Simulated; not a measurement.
## Cu as a strained film

Method: DFT r2SCAN, scalar-relativistic, plane waves, PAW. Settings: 500 eV cutoff, 24×24×12 k-mesh, Gaussian smearing of 0.10 eV, no spin polarisation.

The relaxed crystal:

```yaml
crystal:
  lattice:
    - [2.53050, 0.00000, 0.00000]
    - [-1.26525, 2.19148, 0.00000]
    - [0.00000, 0.00000, 4.12986]
  atoms:
    - { symbol: Cu, position: [0.33333, 0.66667, 0.25000] }
    - { symbol: Cu, position: [0.66667, 0.33333, 0.75000] }
```

The a-b plane is strained alike in both directions, as on a substrate, while c and the atoms relax within the symmetry that the strain leaves. Stress is positive in compression; energies are free energies at the smearing used, per atom. In a metal the modulus and the response of c depend on the k mesh and the smearing, and in simple metals such as Al they can be off by tens of per cent.

```csv
strain (%),c (Å),σ in plane (GPa),ΔE (meV/atom)
-6.0,4.3182,27.45,101.85
-4.0,4.2505,16.17,41.12
-2.0,4.1918,6.93,8.83
+0.0,4.1299,-0.27,0.00
+2.0,4.0830,-6.09,9.76
+4.0,4.0266,-10.24,33.77
+6.0,3.9610,-12.69,67.19
```

Problem. Get the biaxial modulus twice, from the stresses and from the energies of the innermost pair.

Solution. From stress: M = −Δσ/Δε = (6.93 − (-6.09)) / 0.040 = 325 GPa. Two in-plane directions each store σε/2, so the energy density is Mε²: M = (mean ΔE)/(V ε²) = 9.30 meV / (11.451 Å³ × 0.020²) × 0.16022 GPa Å³/meV = 325 GPa. The two agree.

Problem. How well does Mε², with M from the stresses, predict the outermost points?

Solution. 83.7 meV predicted against 101.8 computed at -6.0 %; 83.7 meV predicted against 67.2 computed at +6.0 %. Compression costs more than stretching, the usual sign of bonds that stiffen as they shorten.

Problem. How does c respond, and up to what thickness can a film with 1 % or 2 % misfit stay coherent on a thick substrate?

Solution. c answers with ε_c = −0.66 ε. In an isotropic solid that ratio is 2ν/(1 − ν), so ν = r/(2 + r) = 0.25. A film of thickness h stores Mε²h per area, 32.5 mJ/m² per nm at 1 %. The Matthews–Blakeslee balance for pure edge misfit dislocations, h = b/(8πf(1 + ν)) × (ln(h/b) + 1), with b taken as the in-plane vector a = 2.53 Å, solved by iteration, gives 2.7 nm at f = 1 % and 0.9 nm at 2 %. This is an isotropic estimate in which the moduli cancel; the real Burgers vector, glide system, anisotropy and slow kinetics can shift it by a factor of a few, mostly upward.

This form isn't the element's structure at ambient conditions.

Wall time of the runs with 2 atoms in the input, where recorded: r2SCAN single point, 23 s on one thread of Arm Neoverse V2; r2SCAN cell relaxation (6 runs), 2.8 to 4.3 min each on one thread of Arm Neoverse N1. Launch command: `dft run input.yaml --threads 1 --pin off --max-ram 2560MiB --backend cpu --events-out ev --progress --plain --runs-dir out`. This isn't a like-for-like benchmark. The hosts were shared with other jobs. The program was a development build.
